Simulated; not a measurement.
This script for the DFT code, driven from Python starts 3 runs on ScS, space group Fm-3m. What input does the engine get in each?

Script `xc_scs.py`:
```python
'''One structure of ScS under several functionals.'''

import warnings

import dft as az
import pandas as pd


def main() -> None:
    warnings.simplefilter('ignore', az.DeckWarning)

    crystal = (
        az.Lattice.from_parameters(3.652914, 3.652914, 3.652914, alpha=60.0, beta=60.0, gamma=60.0)
        .atom('Sc', [0.5, 0.5, 0.5])
        .atom('S', [0.0, 0.0, 0.0])
    )

    model = (
        crystal.calculation()
        .basis(18 * az.Ha)
        .kpoints(10, 10, 10)
        .occupations('fermi_dirac', width=100 * az.meV)
        .stress()
    )

    rows = []
    for value in ['blyp', 'pbesol', 'lda']:
        summary = model.functional(value).run(threads=1).report
        rows.append((value, summary['free_energy_ev'] / len(summary['lattice']['sites']), summary['n_iterations'], sum(summary['stress_gpa'][i][i] for i in range(3)) / 3, summary['n_kpoints']))

    table = pd.DataFrame(rows, columns=['functional', 'F/atom (eV)', 'iterations', 'P (GPa)', 'k-points'])
    print(table.round(5).to_string(index=False))


if __name__ == '__main__':
    main()
```

Run 1:
```yaml
crystal:
  lattice:
    a: 3.652914
    b: 3.652914
    c: 3.652914
    alpha: 60.0
    beta: 60.0
    gamma: 60.0
  atoms:
    - { symbol: Sc, position: [0.5, 0.5, 0.5] }
    - { symbol: S, position: [0.0, 0.0, 0.0] }
basis:
  ecutwfc: 489.804952427784
kpoints:
  mp_grid:
    grid: [10, 10, 10]
hamiltonian:
  xc: blyp
scf:
  occupations:
    method: fermi_dirac
    width: 0.1
output:
  stress: true
```

Run 2, against run 1:
```diff
-  xc: blyp
+  xc: pbesol
```

Run 3, against run 1:
```diff
-  xc: blyp
+  xc: lda
```

```console
$ python xc_scs.py
functional  F/atom (eV)  iterations  P (GPa)  k-points
      blyp  -1526.07049           6  8.42193        47
    pbesol  -1500.14733           6 -1.10776        47
       lda  -1481.35668           6 -4.21540        47
```

From lowest to highest: LDA (-4.2 GPa), PBEsol (-1.1 GPa) and BLYP (8.4 GPa). At a fixed cell a lower pressure usually means a smaller equilibrium volume, so LDA prefers the smallest cell and BLYP the largest.

The run is spin-unpolarised. BLYP can be off by several per cent in the lattices of metals, and by several GPa in the pressure at a fixed cell. For a metal this k-point mesh is coarse: on a finer one energies can move by several to tens of meV an atom and pressures by half a GPa or more, differences at one mesh by less. Pressure is positive in compression. The starting cell is as deposited in a crystallographic database; the results hold for this polymorph, which needn't be the stable one. Total energies of different functionals can't be compared; pressures, moments and gaps at this one structure can. Wall time of the script: 7.2 s on 1 thread of Arm Neoverse V2, on a shared host, peak memory 0.43 GiB.
